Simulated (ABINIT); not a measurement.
Crystal: SiRu.

```xyz
8
Lattice="4.7086 0.0000 0.0000 0.0000 4.7086 0.0000 0.0000 0.0000 4.7086" Properties=species:S:1:pos:R:3 pbc="T T T"
Ru    0.6093    0.6093    0.6093
Ru    1.7450    4.0993    2.9636
Ru    2.9636    1.7450    4.0993
Ru    4.0993    2.9636    1.7450
Si    3.9438    3.9438    3.9438
Si    3.1191    0.7648    1.5895
Si    1.5895    3.1191    0.7648
Si    0.7648    1.5895    3.1191
```

The cell comes from a database or a generator and needn't be the stable form of this composition.

Base run:

- Program: ABINIT 10.8.3 (patched build)
- Functional: PBEsol
- Potentials or basis: JTH PAW PBE v2.0
- Cutoff: 408 eV
- k mesh: 6 × 6 × 6
- Occupations: fermi-dirac, width 0.05 eV
- Spin: no spin polarisation

Its results: band gap on the k mesh 0.25 eV, indirect (least direct gap 0.32 eV); pressure -2.1 GPa; largest force 0.071 eV/Å.

Task: The run is repeated on the same cell with these changes: functional from PBEsol to PBE. What comes out?

Result: Band gap on the k mesh 0.26 eV, indirect (least direct gap 0.32 eV); pressure 4.4 GPa; largest force 0.114 eV/Å.

PBE binds less tightly than PBEsol, so the same cell stands under more pressure.

Caveats: the PAW data sets were made with another functional, which shifts forces and pressure a little (some runs).

Wall time of the runs with 8 atoms in the input: PBE band structure, 9.9 min; PBEsol band structure, 10 min. They ran on one thread of Arm Neoverse V2. Launch command: `abinit run.abi > log 2>&1`. This isn't a like-for-like benchmark. The hosts were shared, so the times are rough.
